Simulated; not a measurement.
Crystal: SnO2.

```xyz
6
Lattice="4.7880 0.0000 0.0000 0.0000 4.8666 0.0000 0.0000 0.0000 3.2409" Properties=species:S:1:pos:R:3 pbc="T T T"
Sn    0.0000    0.0000    0.0000
Sn    2.3940    2.4333    1.6204
O     3.3906    3.3042    0.0000
O     0.9966    3.9957    1.6204
O     3.7914    0.8709    1.6204
O     1.3974    1.5624    0.0000
```

The cell is a database's computed one.

Base run:

* Program: an electronic-structure code
* Functional: r2SCAN
* Potentials or basis: all-electron LAPW, scalar-relativistic
* Cutoff: 365 eV
* Density cutoff: 1462 eV
* Basis error allowed: 0.002 eV/atom
* k mesh: 6 × 6 × 8
* Occupations: fermi-dirac, width 0.05 eV
* Spin: no spin polarisation

Its results: band gap on the k mesh 1.40 eV, direct; pressure -8.2 GPa; largest force 0.134 eV/Å.

Question: After a change of settings the same cell gave: band gap on the k mesh 0.69 eV, direct; pressure -11.1 GPa; largest force 0.170 eV/Å. Which change was it?
A. functional from r2SCAN to PBEsol; basis error allowed from 0.002 eV/atom to 0.001 eV/atom
B. functional from r2SCAN to PBEsol
C. functional from r2SCAN to LDA

Answer: C.

r2SCAN gives the wider gap, since meta-GGAs in the generalised Kohn-Sham scheme recover part of the derivative discontinuity.

Caveats: spin-orbit coupling is left out, which moves the levels of the heavy elements.

Not every run made on this cell is shown here.

Wall time of the runs with 6 atoms in the input: PBEsol single point, 39 s; LDA band structure, 46 s; PBEsol band structure, 47 s; r2SCAN band structure, 52 s. They ran on 4 threads of Arm Neoverse V1 or Intel Xeon Platinum 8375C (Ice Lake). Each time covers all that its run computed. The hosts were shared with other jobs. The program was a development build.
